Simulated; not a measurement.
## Zone-centre phonons of TiB: input and output

Method: DFT PBEsol, scalar-relativistic, plane waves, PAW.

Launched with:
```bash
dft run input.yaml --threads 1 --pin off --max-ram 3072MiB --backend cpu --events-out ev --progress --plain --runs-dir out
```

Input (bare energies are in eV):
```yaml
crystal:
  lattice:
    - [0.0, 2.4568284199, 2.4568284199]
    - [2.4568284199, 0.0, 2.4568284199]
    - [2.4568284199, 2.4568284199, 0.0]
  atoms:
    - { symbol: Ti, position: [0.75, 0.75, 0.75] }
    - { symbol: B, position: [0.0, 0.0, 0.0] }
basis:
  ecutwfc: 420
kpoints:
  mp_grid: { grid: [14, 14, 14] }
hamiltonian:
  xc: pbesol
scf:
  occupations: { method: fermi_dirac, width: 0.15 }
output:
  eigenvalues: true
phonons:
  method: dfpt
  eigenvectors: true
```

The end of the output:
```
--- Phonons (Γ-DFPT): 2 representative perturbations + reference, on 244 of 2744 k-points (Σ response iterations 6) ---
  k mesh reduced under 8 symmetry operations, with k and −k counted as one. Each operation leaves every solved displacement unchanged or reverses it
  ASR residual: 1.776e-3 → 0.000e0 eV/Å²; symmetrization residual: 1.934e-7 eV/Å²
  ASR residual per site (eV/Å²): 1.78e-3 3.30e-6
  Γ frequencies (cm⁻¹): 0.00 0.00 0.00 532.06 532.06 532.06
  non-analytic LO–TO correction: not included (Born effective charges unavailable; polar crystals: no LO–TO splitting at Γ)
```

The run took 23 s on 1 thread of Arm Neoverse V2, on a shared host, peak memory 0.55 GiB.

In a metal, frequencies and elastic constants depend on the k mesh and the smearing, soft modes and shear constants most.